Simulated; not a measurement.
## BiBrO: enthalpy against pressure

BiBrO, P4/nmm, a = 3.906 Å, c = 8.284 Å. The structure is a COD entry; whether it is the stable form wasn't checked. The program: PBEsol, PAW, 420 eV, Γ-centred 8×8×4 mesh on 6 atoms, Gaussian smearing 0.02 eV; no spin polarisation. Cell and atoms are relaxed at each pressure, and no other structure is tried, so the rows at high pressure may lie past a change of phase. y is the enthalpy over the state at zero pressure; there V0 = 21.065 Å³/atom. The pressures are the targets, met within 0.05 GPa.

```
P (GPa) y (eV/atom)
    0.0       0.0000
    3.0       0.3740
    8.0       0.9545
   15.0       1.7194
   30.0            ?
   60.0       5.9798
```

Q: Fit y = c1 P + c2 P² + c3 P³ to the other rows, say what c1 and c2 mean, and predict the missing value.

A: Least squares on the rows shown. y = 0.12619 P − 0.00088430 P² + 7.3685×10⁻⁶ P³. Since dH/dP = V, c1 is V0: 0.12619 eV/GPa × 160.2 = 20.216 Å³ against 21.065; c2 = −V0/(2B0) gives B0 = 71 GPa, where a Birch–Murnaghan fit to the volumes of the same runs (not shown) gives 23 GPa. The volume falls by 34 % over the range, most steeply at the start, which a cubic can't follow: here c1 isn't V0 and c2 doesn't give B0. Above P = −c2/(3 c3) = 40 GPa the cubic's slope, the volume, would rise with pressure, so the form fails there. At P = 30.0 the fit asked for gives 3.1888 eV/atom. The run gave 3.2402 eV/atom, so the fit is 0.0514 eV/atom too low, 0.86 % of the span of the series, against an rms of 0.0020 eV/atom on the fitted rows. With a term in P⁴ added, a fit to the same known rows (none to spare) predicts 3.3423 eV/atom, which misses by about as much or more on the other side: the known rows don't fix the higher terms.

Spin–orbit coupling is left out, which can shift energies with elements as heavy as these.

Cost: 11 of the runs behind this (inputs of 6 atoms) took 20 to 95 s of wall time each (median 35 s), on 1 to 4 threads of Arm Neoverse V2 or Intel Xeon Platinum 8259CL (Skylake/Cascade Lake). For example: PBEsol cell relaxation, 30 s on 4 threads. Launch command of the longest: `dft run input.yaml --threads 1 --pin off --max-ram 2560MiB --backend cpu --events-out ev --progress --plain --runs-dir out`. The hosts were shared, so the times are rough. The program was a development build.
